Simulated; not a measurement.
## SCF convergence of ZrS3 against the mixing step

All numbers below come from DFT PBE, scalar-relativistic, plane waves, PAW.

```
Zr S
1.0
     5.17848    0.00000    0.00000
     0.00000    3.65162    0.00000
    -1.18822    0.00000    9.12082
Zr S
2 6
Direct
  0.28476 0.75000 0.65179
  0.71524 0.25000 0.34821
  0.87426 0.75000 0.17591
  0.12574 0.25000 0.82409
  0.23786 0.25000 0.44721
  0.76214 0.75000 0.55279
  0.52338 0.25000 0.82381
  0.47662 0.75000 0.17619
```

The plane-wave cutoff is 420 eV and the Γ-centred k-mesh is 6×8×4. The occupation rule is Gaussian smearing, 0.02 eV. The spin treatment is unpolarised.

Each run starts from superposed atomic densities and uses the program's default quasi-Newton mixer with a history of 8 with its automatic preconditioner, at most 120 iterations and the default threshold on the density residual; only the mixing step differs.

| mixing step | iterations | converged | density residual (eV) at iterations 1, 3, 5 |
| --- | --- | --- | --- |
| 0.1 | 10 | yes | 5 0.11 0.00099 |
| 0.4 | 9 | yes | 5 0.08 0.00083 |
| 0.6 | 9 | yes | 5 0.093 0.0008 |
| 0.8 | 9 | yes | 5 0.15 0.00089 |
| 1 | 9 | yes | 5 0.24 0.001 |

Cost: 5 runs of about 4 core-minutes in all, on AMD EPYC (Zen 3) (shared hosts).